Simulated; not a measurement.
Structures of AlGa3Sb4: which is lowest?

Plane-wave DFT with scalar-relativistic PAW potentials, cutoff 420 eV, Γ-centred meshes chosen by cell and gap, Gaussian smearing with energies taken to zero width. Every cell was relaxed (cell and atoms) in a run of its own, within the symmetry of its start. Functional: PBEsol.

Relaxed structures (starts from databases or built by putting these elements on another compound's sites):
A. P-43m, 8 atoms in the computed cell, a = 6.123 Å; sites (symmetry × multiplicity) Al -43m × 1, Ga -42.m × 3, Sb .3m × 4; start: built
B. Pm, 8 atoms in the computed cell, a = 7.112 Å, b = 4.316 Å, c = 7.471 Å, β = 90.0°; sites (symmetry × multiplicity) Al m × 1, Ga m × 1 + m × 1 + m × 1, Sb m × 1 + m × 1 + m × 1 + m × 1; start: built

Rank them by energy. Could pressure change the order?

| structure | group | E − E(lowest) (meV/atom) | V (Å³/atom) | gap on mesh (eV) |
| --- | --- | --- | --- | --- |
| A | P-43m | 0.0 | 28.70 | 0.28 |
| B | Pm | 9.9 | 28.67 | 0.11 |

A is lowest, 10 meV/atom under B. The two lowest differ in volume by under 3 %, too little for a first-order estimate of what pressure does to that pair (other pairs aren't weighed here); with rigid cells even 3 % in favour of the higher one would need about 2 GPa. Other structures may lie lower than all of these, and vibrations aren't counted.

Spin-orbit coupling is left out, which matters for the bands of heavy elements.

Cost: of two timed runs behind this (PBEsol cell relaxation; inputs of 8 atoms), the shorter took 26 s of wall time and the longer 3 min, on 2 to 4 threads of Intel Xeon Platinum 8488C (Sapphire Rapids). Launch command of the longer: `dft run input.yaml --threads 2 --pin off --max-ram 5120MiB --backend cpu --events-out ev --progress --plain --runs-dir out`. The hosts were shared, so the times are rough. The program was a development build.
